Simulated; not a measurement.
# Ni$_{3}$Sn: course of a relaxation

All numbers below come from DFT PBE, scalar-relativistic, plane waves, PAW. Settings: 420 eV cutoff, 16×16×16 k-mesh, Gaussian smearing of 0.10 eV, no spin polarisation.

What was changed: uniaxial strain along c, with a, b and atoms relaxed: -6.0 %.

Command:

```bash
dft run input.yaml --threads 1 --pin off --max-ram 2560MiB --backend cpu --events-out ev --progress --plain --runs-dir out
```

Input:

```yaml
crystal:
  lattice:
    - [-0.111336361, 2.9021678104, 3.0135041714]
    - [2.9021678104, -0.111336361, 3.0135041714]
    - [2.7908314493, 2.7908314493, 0.0]
  atoms:
    - { symbol: Ni, position: [0.5, 0.5, 0.5] }
    - { symbol: Ni, position: [0.2546268128, 0.2546268128, 0.2451657271] }
    - { symbol: Ni, position: [0.7453731872, 0.7453731872, 0.7548342729] }
    - { symbol: Sn, position: [0.0, 0.0, 0.0] }
basis:
  ecutwfc: 420
kpoints:
  mp_grid: { grid: [16, 16, 16] }
hamiltonian:
  xc: pbe
scf:
  occupations: { method: gaussian, width: 0.1 }
output:
  forces: true
  stress: true
  eigenvalues: true
relax:
  adjacent_minimum: "off"
  f_tol: 0.008
  max_steps: 40
  cell: { stress_tol: 0.015, fix: [c, angles] }
```

F is the free energy. Steps run on the plane waves of an earlier cell, but the last one, and at times one on the way, on a freshly chosen basis, so a repeated geometry can differ a little in energy. The held parts of the cell keep their stress, so P needn't end at zero.

Steps:

```csv
step,F − F(1) (eV),largest force component (eV/Å),V (Å³/atom),P (GPa)
1,0.0000,0.060,12.672,6.56
2,-0.0050,0.047,12.799,4.79
3,-0.0055,0.023,12.842,4.23
4,-0.0056,0.000,12.842,4.23
5,-0.0061,0.000,12.842,4.22
```

Relaxed structure:

```cif
data_structure
_symmetry_space_group_name_H-M 'P 1'
_symmetry_Int_Tables_number 1
_cell_length_a 4.2131
_cell_length_b 4.2131
_cell_length_c 3.9468
_cell_angle_alpha 61.867
_cell_angle_beta 61.867
_cell_angle_gamma 61.213
_cell_volume 51.37
loop_
_atom_site_label
_atom_site_type_symbol
_atom_site_fract_x
_atom_site_fract_y
_atom_site_fract_z
_atom_site_occupancy
Ni1 Ni 0.50000 0.50000 0.50000 1
Ni2 Ni 0.25661 0.25661 0.24309 1
Ni3 Ni 0.74339 0.74339 0.75691 1
Sn1 Sn 0.00000 0.00000 0.00000 1
```

It takes space group C2/m (No. 12, monoclinic). The conventional cell has a = 7.224 Å, b = 4.290 Å, c = 3.947 Å, α = 90.00°, β = 122.87°, γ = 90.00°. Around Ni (site symmetry 2/m) lie 8 Ni at 2.46 to 2.65 Å. Ni (site symmetry m) is surrounded by 4 Ni at 2.46 to 2.65 Å and 4 Sn at 2.51 to 2.60 Å. Around Sn (site symmetry 2/m) lie 8 Ni at 2.51 to 2.60 Å.

The run converged. The run took 3.4 min on 1 thread of AMD EPYC 9R45 96-Core Processor (Zen 5), with other jobs on the host, peak memory 1.8 GiB.